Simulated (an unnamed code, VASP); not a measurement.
# Cross-check of ZnSnSb2 between VASP and the unnamed code

Aim: how closely do two programs agree when they are given the same cell, functional and k mesh? The cell is taken from a series of runs on this material, whose earlier steps may have relaxed, scaled, displaced or heated it; both programs get it as it stands.

Method: plane waves, with VASP 6.6.1 beside it; r2SCAN, in the unnamed code.

**1. The structure**

It takes space group I-42d (No. 122, tetragonal). The conventional cell has a = 6.312 Å, b = 6.312 Å, c = 12.686 Å, α = 90.00°, β = 90.00°, γ = 90.00°. Nearest to Zn lie 4 Sb at 2.65 Å. Nearest to Sn lie 4 Sb at 2.83 Å. Sb has 2 Zn at 2.65 Å and 2 Sn at 2.83 Å nearest. Farther neighbours are not listed.

Structure file:

```cif
data_structure
_symmetry_space_group_name_H-M 'I-42d'
_symmetry_Int_Tables_number 122
_cell_length_a 6.3124
_cell_length_b 6.3124
_cell_length_c 12.6862
_cell_angle_alpha 90.000
_cell_angle_beta 90.000
_cell_angle_gamma 90.000
_cell_volume 505.49
loop_
_atom_site_label
_atom_site_type_symbol
_atom_site_symmetry_multiplicity
_atom_site_Wyckoff_symbol
_atom_site_fract_x
_atom_site_fract_y
_atom_site_fract_z
_atom_site_occupancy
Zn1 Zn 4 a 0.00000 0.00000 0.00000 1
Sn1 Sn 4 b 0.50000 0.50000 0.00000 1
Sb1 Sb 8 d 0.25000 0.27582 0.37500 1
```

**2. VASP: relaxation of cell and atoms, r2SCAN**

The relaxed volume is the usual yardstick between codes: in a stiff, nearly cubic crystal its relative difference is about their pressure difference at one cell divided by the bulk modulus.

Lines of VASP's logs that name or quote its potential files are left out.

The input, INCAR:

```
SYSTEM = ZnSnSb2
PREC = Accurate
ENCUT = 550
EDIFF = 1E-07
NELM = 120
ISMEAR = 0
SIGMA = 0.1
LREAL = .FALSE.
ALGO = Normal
METAGGA = R2SCAN
LASPH = .TRUE.
NBANDS = 44
LORBIT = 11
LWAVE = .FALSE.
LCHARG = .FALSE.
ISIF = 3
IBRION = 2
NSW = 80
EDIFFG = -0.005
GGA_COMPAT = .FALSE.
NELMIN = 4
EFERMI = MIDGAP
LMIXTAU = .TRUE.
KPAR = 2
```

The input, POSCAR:

```
ZnSnSb2
1.0
   -3.1561790000      3.1561790000      6.3430760000
    3.1561790000     -3.1561790000      6.3430760000
    3.1561790000      3.1561790000     -6.3430760000
Zn Sn Sb
2 2 4
Direct
    0.0000000000      0.0000000000      0.0000000000
    0.7500000000      0.2500000000      0.5000000000
    0.5000000000      0.5000000000      0.0000000000
    0.2500000000      0.7500000000      0.5000000000
    0.6508197491      0.6250000000      0.5258197491
    0.3750000000      0.9008197491      0.0258197491
    0.8750000000      0.3491802509      0.9741802509
    0.0991802509      0.1250000000      0.4741802509
```

The input, KPOINTS:

```
Automatic mesh
0
Gamma
8 8 8
0 0 0
```

The projector-augmented-wave data sets are Zn, Sn_d and Sb (PBE family, release 64).

Run with:

```console
$ mpirun -np 2 vasp_std
```

Numbers of over 12 decimals in the logs are rounded to 6 here.

What it wrote:

```text
[banner, memory and clock lines left out]
running    2 mpi-ranks, on    1 nodes
 distrk:  each k-point on    1 cores,    2 groups
 distr:  one band on    1 cores,    1 groups

 POSCAR found type information on POSCAR ZnSnSb
 POSCAR found :  3 types and       8 ions
|                                                                             |
|               ----> ADVICE to this user running VASP <----                  |
|                                                                             |
|     You enforced a specific xc type in the INCAR file but a different       |
|     [... a line on the potential file left out ...]
|     I HOPE YOU KNOW WHAT YOU ARE DOING!                                     |
|                                                                             |

 LDA part: xc-table for (None), standard interpolation
 POSCAR, INCAR and KPOINTS ok, starting setup
 FFT: planning ... GRIDC
 FFT: planning ... GRID_SOFT
 FFT: planning ... GRID
 WAVECAR not read
 entering main loop
       N       E                     dE             d eps       ncg     rms          rms(c)
DAV:   1     0.485648076354E+03    0.48565E+03   -0.33507E+04  5196   0.192E+03
DAV:   2    -0.914001226666E+02   -0.57705E+03   -0.56618E+03  5272   0.482E+02
DAV:   3    -0.176451092317E+03   -0.85051E+02   -0.83262E+02  5732   0.174E+02
DAV:   4    -0.180756148909E+03   -0.43051E+01   -0.42803E+01  6172   0.402E+01
DAV:   5    -0.180854638012E+03   -0.98489E-01   -0.98427E-01  6868   0.647E+00    0.741E+00
DAV:   6    -0.175009399845E+03    0.58452E+01   -0.40228E+00  6064   0.286E+01    0.549E+00
DAV:   7    -0.170132698186E+03    0.48767E+01   -0.12060E+00  5476   0.936E+00    0.299E+00
DAV:   8    -0.170600518379E+03   -0.46782E+00   -0.11870E+00  5316   0.531E+00    0.894E-01
DAV:   9    -0.170699656078E+03   -0.99138E-01   -0.40709E-01  5304   0.362E+00    0.575E-01
DAV:  10    -0.170961055339E+03   -0.26140E+00   -0.14954E-01  5508   0.210E+00    0.165E-01
DAV:  11    -0.170957117302E+03    0.39380E-02   -0.12593E-02  5796   0.859E-01    0.128E-01
DAV:  12    -0.170962619022E+03   -0.55017E-02   -0.99431E-03  5432   0.482E-01    0.591E-02
DAV:  13    -0.170965460607E+03   -0.28416E-02   -0.29477E-03  5400   0.356E-01    0.480E-02
DAV:  14    -0.170965469917E+03   -0.93098E-05   -0.17443E-04  5948   0.827E-02    0.387E-02
DAV:  15    -0.170965482761E+03   -0.12843E-04   -0.13942E-04  5416   0.851E-02    0.162E-02
DAV:  16    -0.170965566555E+03   -0.83795E-04   -0.63420E-05  5428   0.797E-02    0.110E-02
DAV:  17    -0.170965606094E+03   -0.39539E-04   -0.20725E-05  5468   0.270E-02    0.671E-03
DAV:  18    -0.170965607736E+03   -0.16418E-05   -0.18761E-06  5572   0.940E-03    0.313E-03
DAV:  19    -0.170965606570E+03    0.11661E-05   -0.15638E-06  5404   0.100E-02    0.202E-03
DAV:  20    -0.170965606921E+03   -0.35128E-06   -0.93361E-07  4948   0.842E-03    0.127E-03
DAV:  21    -0.170965606983E+03   -0.61124E-07   -0.30356E-07  4228   0.294E-03
   1 F= -.17096561E+03 E0= -.17096550E+03  d E =-.170966E+03
[...]
2 F= -.17096570E+03 E0= -.17096559E+03  d E =-.922736E-04
[...]
3 F= -.17096572E+03 E0= -.17096561E+03  d E =-.113187E-03
 curvature:  -0.47 expect dE=-0.927E-05 dE for cont linesearch -0.910E-05
 ZBRENT: increasing intervall
 opt :   1.9231  next Energy=  -170.965739 (dE=-0.132E-03)
 bond charge predicted
       N       E                     dE             d eps       ncg     rms          rms(c)
DAV:   1    -0.170965757898E+03   -0.37764E-04   -0.11292E-03  5420   0.192E-01    0.343E-02
DAV:   2    -0.170965753290E+03    0.46081E-05   -0.62425E-05  6412   0.839E-02    0.208E-02
DAV:   3    -0.170965748547E+03    0.47431E-05   -0.83627E-06  7124   0.431E-02    0.489E-03
DAV:   4    -0.170965749922E+03   -0.13755E-05   -0.43237E-06  5620   0.148E-02    0.116E-03
DAV:   5    -0.170965749708E+03    0.21490E-06   -0.82347E-07  5388   0.732E-03    0.854E-04
DAV:   6    -0.170965749801E+03   -0.93592E-07   -0.15161E-07  3608   0.270E-03
   4 F= -.17096575E+03 E0= -.17096564E+03  d E =-.142819E-03
 curvature:  -0.97 expect dE=-0.421E-05 dE for cont linesearch -0.349E-05
 trial: gam=-0.14893 g(F)=  0.265E-05 g(S)=  0.167E-05 ort = 0.184E-04 (trialstep = 0.118E+01)
 search vector abs. value=  0.940E-06
 reached required accuracy - stopping structural energy minimisation
```

Hardware: 2 MPI ranks of Intel Xeon Platinum 8488C (Sapphire Rapids), shared host.

Parts of OUTCAR (step 2):

```text
ion  position               nearest neighbor table
   1  0.000  0.000  0.000-   5 2.65   6 2.65   7 2.65   8 2.65
   2  0.750  0.250  0.500-   6 2.65   5 2.65   7 2.65   8 2.65
   3  0.500  0.500  0.000-   5 2.83   6 2.83   7 2.83   8 2.83
   4  0.250  0.750  0.500-   6 2.83   5 2.83   8 2.83   7 2.83
   5  0.651  0.625  0.526-   1 2.65   2 2.65   4 2.83   3 2.83
   6  0.375  0.901  0.026-   2 2.65   1 2.65   3 2.83   4 2.83
   7  0.875  0.349  0.974-   1 2.65   2 2.65   4 2.83   3 2.83
   8  0.099  0.125  0.474-   1 2.65   2 2.65   3 2.83   4 2.83

  LATTYP: Found a body centered tetragonal cell.
 ALAT       =     6.3123580000
 C/A-ratio  =     2.0097326546

 Subroutine GETGRP returns: Found  8 space group operations
 (whereof  4 operations were pure point group operations)

The static configuration has the point symmetry S_4 .
 The point group associated with its full space group is D_2d.

 Found     59 irreducible k-points:

   k-points           NKPTS =     59   k-points in BZ     NKDIM =     59   number of bands    NBANDS=     44

   dimension x,y,z NGX =    60 NGY =   60 NGZ =   60
   dimension x,y,z NGXF=   120 NGYF=  120 NGZF=  120

   ENCUT  =  550.0 eV  40.42 Ry    6.36 a.u.  14.83 14.83 14.83*2*pi/ulx,y,z

   NELECT =      72.0000    total number of electrons

 k-points in reciprocal lattice and weights: Automatic mesh
   0.00000000  0.00000000  0.00000000       0.002
   0.12500000 -0.00000000  0.00000000       0.016
   0.25000000 -0.00000000  0.00000000       0.016
   0.37500000  0.00000000  0.00000000       0.016
   0.50000000 -0.00000000  0.00000000       0.008
   0.12500000  0.12500000  0.00000000       0.016
   0.25000000  0.12500000  0.00000000       0.031
   0.37500000  0.12500000  0.00000000       0.031
   0.50000000  0.12500000  0.00000000       0.031
[...]
-0.37500000 -0.37500000  0.37500000       0.004
   0.50000000  0.50000000  0.50000000       0.002

 average (electrostatic) potential at core
       1 -40.4593       2 -40.4593       3-108.3532       4-108.3532       5 -93.0435
       6 -93.0435       7 -93.0435       8 -93.0435

 E-fermi :   4.6045

 k-point     1 :       0.0000    0.0000    0.0000
  band No.  band energies     occupation
    ...
     32       2.0162      2.00000
     33       2.0162      2.00000
     34       4.4915      1.89012
     35       4.4992      1.86363
     36       4.4992      1.86363
     37       4.6570      0.45760
     38       5.4325      0.00000
     39       5.7537      0.00000
     40       7.0447      0.00000
     41       7.0642      0.00000
    ...

 k-point     2 :       0.1250   -0.0000    0.0000
  band No.  band energies     occupation
    ...
     32       1.9871      2.00000
     33       2.0353      2.00000
     34       3.4386      2.00000
     35       4.2343      2.00000
     36       4.3717      1.99901
     37       5.5031      0.00000
     38       5.6537      0.00000
     39       6.0169      0.00000
     40       6.9687      0.00000
     41       7.0503      0.00000
    ...

 k-point     3 :       0.2500   -0.0000    0.0000
  band No.  band energies     occupation
    ...
     32       2.1349      2.00000
     33       2.1984      2.00000
     34       2.5220      2.00000
     35       3.6367      2.00000
     36       4.0756      2.00000
     37       5.9538      0.00000
     38       6.1122      0.00000
     39       6.5777      0.00000
     40       6.8058      0.00000
     41       6.8895      0.00000
    ...

  Total       -0.0019783     -0.0019783     -0.0164175      0.0000000      0.0000000      0.0000000
  in kB       -0.0125420     -0.0125420     -0.1040858      0.0000000      0.0000000      0.0000000
  external PRESSURE =      -0.0430566 kB  Pullay stress =       0.0000000 kB

  energy-cutoff  :      550.00
  volume of cell :      252.71
      direct lattice vectors                 reciprocal lattice vectors
    -3.157189195  3.157189195  6.338169559     0.000000000  0.158368716  0.078887129
     3.157189195 -3.157189195  6.338169559     0.158368716  0.000000000  0.078887129
     3.157189195  3.157189195 -6.338169559     0.158368716  0.158368716  0.000000000

 POSITION                                       TOTAL-FORCE (eV/Angst)
 -----------------------------------------------------------------------------------
      0.00000      0.00000     -0.00000        -0.000000     -0.000000     -0.000000
      0.00000      3.15719      3.16908        -0.000000     -0.000000      0.000000
      0.00000      0.00000      6.33817        -0.000000     -0.000000     -0.000000
      3.15719      0.00000      3.16908        -0.000000     -0.000000     -0.000000
      1.57859      1.74324      4.75363        -0.000000      0.003704     -0.000000
      1.74324     -1.57859      7.92271         0.003704     -0.000000     -0.000000
      1.41395      4.73578      1.58454        -0.003704     -0.000000      0.000000
      1.57859      1.41395     -1.58454        -0.000000     -0.003704      0.000000
 -----------------------------------------------------------------------------------
    total drift:                                0.000001      0.000001     -0.000000

  FREE ENERGIE OF THE ION-ELECTRON SYSTEM (eV)
  ---------------------------------------------------
  free  energy   TOTEN  =      -170.9657498011 eV

  energy  without entropy=     -170.9655335249  energy(sigma->0) =     -170.96564166

 reached required accuracy - stopping structural energy minimisation

 total charge
# of ion       s       p       d       tot
------------------------------------------
    1        0.575   0.467   9.744  10.785
    2        0.575   0.467   9.744  10.785
    3        1.125   1.180   9.983  12.289
    4        1.125   1.180   9.983  12.289
    5        1.124   1.313   0.026   2.463
    6        1.124   1.313   0.026   2.463
    7        1.124   1.313   0.026   2.463
    8        1.124   1.313   0.026   2.463
--------------------------------------------------
tot          7.895   8.545  39.557  55.998

[... 3 further parts left out ...]
```

CONTCAR:

```
ZnSnSb2
   1.00000000000000
    -3.1571891945696833    3.1571891945696833    6.3381695592017966
     3.1571891945696833   -3.1571891945696833    6.3381695592017966
     3.1571891945696833    3.1571891945696833   -6.3381695592017966
  Zn              Sn              Sb
     2     2     4
Direct
     0.0000000000000000    0.0000000000000000    0.0000000000000000
     0.7500000000000000    0.2500000000000000    0.5000000000000000
     0.5000000000000000    0.5000000000000000    0.0000000000000000
     0.2500000000000000    0.7500000000000000    0.5000000000000000
     0.6510753348885631    0.6250000000000000    0.5260753348885631
     0.3750000000000000    0.9010753348885631    0.0260753348885632
     0.8750000000000000    0.3489246651114368    0.9739246651114369
     0.0989246651114368    0.1250000000000000    0.4739246651114368
```

The run keeps the 8 symmetry operations of its start, so it cannot find a distortion of lower symmetry.

(Part 1 of 2 ends here.)

[Lines on the potential files, build, host, timing and source positions are cut from VASP's logs without a mark.]

[Logs are printed without paths, hosts, clocks, repeated set-up lines and the standing remarks that a program may print on its own settings, such as how far it seeks lower states.]

[Hosts, paths, dates, database ids (printed as entryN), source tags and the programs' standing remarks are cut or masked in the printed files.]

[VASP runs that did not converge can be left out without a line of their own.]
